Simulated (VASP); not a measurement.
Crystal: TeO2.

```
Te O
1.0
     4.81561    0.00000    0.00000
     0.00000    4.81561    0.00000
     0.00000    0.00000    7.43916
Te O
4 8
Direct
  0.98269 0.98269 0.50000
  0.51731 0.48269 0.75000
  0.48269 0.51731 0.25000
  0.01731 0.01731 0.00000
  0.75093 0.85825 0.30628
  0.24907 0.14175 0.80628
  0.85825 0.75093 0.69372
  0.35825 0.74907 0.05628
  0.14175 0.24907 0.19372
  0.25093 0.64175 0.44372
  0.74907 0.35825 0.94372
  0.64175 0.25093 0.55628
```

The cell is a database's computed one.

Program: VASP 6.6.1. Alike in all runs: task band structure; potentials or basis VASP PAW PBE potentials, release 64 (Te, O); no spin polarisation; cell as given; k mesh 4 × 4 × 4; cutoff (eV) 520; smearing gaussian 0.02 eV.

**Question.** Order these runs on this cell by their band gap on the k mesh, lowest first.
A. level TB-mBJ
B. level r2SCAN
C. level PBEsol

**Answer.** C (2.88 eV), B (3.32 eV), A (3.70 eV).

Caveats: spin-orbit coupling is left out, which moves the levels of the heavy elements.

A k mesh can miss the band edges.

Wall time of the runs with 12 atoms in the input: PBEsol band structure, 7.1 min; TB-mBJ band structure, 12 min; r2SCAN band structure, 20 min. They ran on one MPI rank of Intel Xeon Platinum 8488C (Sapphire Rapids). This isn't a like-for-like benchmark. The hosts were shared, so the times are rough.
